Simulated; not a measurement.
Input, command and steps of a relaxation.

```yaml
crystal:
  lattice:
    - [2.58699959, 0.0, 0.0]
    - [0.0, 2.58699959, 0.0]
    - [0.0, 0.0, 2.58699959]
  atoms:
    - { symbol: Be, position: [0.0, 0.0, 0.0] }
    - { symbol: Ni, position: [0.5, 0.5, 0.5] }
basis:
  ecutwfc: 420
kpoints:
  mp_grid: { grid: [6, 6, 6] }
hamiltonian:
  xc: pbe
scf:
  occupations: { method: gaussian, width: 0.1 }
  lower_state_search: "off"
output:
  forces: true
  stress: true
  eigenvalues: true
relax:
  adjacent_minimum: "off"
  f_tol: 0.04
  max_steps: 70
  cell: { stress_tol: 0.4 }
```

```bash
dft run input.yaml --threads 1 --pin off --max-ram 2560MiB --backend cpu --events-out ev --progress --plain --runs-dir out
```

The calculation used an electronic-structure code, DFT PBE, scalar-relativistic, plane waves, PAW.

Of 4 frames 3 are shown, positions in Å and forces in eV/Å; the SCF threshold varies from step to step. Steps run on the plane waves of an earlier cell, with a Pulay correction in the pressure. The basis is chosen afresh for the last frame, the zero of the energies, and at times for earlier ones too; energy and pressure step there, also at an unchanged geometry.

```xyz
2
Lattice="2.5870 0.0000 0.0000 0.0000 2.5870 0.0000 0.0000 0.0000 2.5870" Properties=species:S:1:pos:R:3:forces:R:3 pbc="T T T" step=1 free_energy_over_end_meV_per_atom=3.99 pressure_GPa=5.34
Be    0.0000    0.0000    0.0000    0.0000    0.0000    0.0000
Ni    1.2935    1.2935    1.2935    0.0000    0.0000    0.0000
2
Lattice="2.5981 0.0000 0.0000 0.0000 2.5981 0.0000 0.0000 0.0000 2.5981" Properties=species:S:1:pos:R:3:forces:R:3 pbc="T T T" step=2 free_energy_over_end_meV_per_atom=1.18 pressure_GPa=2.81
Be    0.0000    0.0000    0.0000    0.0000    0.0000    0.0000
Ni    1.2990    1.2990    1.2990    0.0000    0.0000    0.0000
2
Lattice="2.6106 0.0000 0.0000 0.0000 2.6106 0.0000 0.0000 0.0000 2.6106" Properties=species:S:1:pos:R:3:forces:R:3 pbc="T T T" step=4 free_energy_over_end_meV_per_atom=0.00 pressure_GPa=0.11
Be    0.0000    0.0000    0.0000    0.0000    0.0000    0.0000
Ni    1.3053    1.3053    1.3053    0.0000    0.0000    0.0000
```

It took 1.4 s on 1 thread of Intel(R) Xeon(R) 6975P-C (Granite Rapids), with other jobs on the host, peak memory 0.31 GiB.

The k mesh is coarse. Spin polarisation was left out, and a magnetic state may lie lower.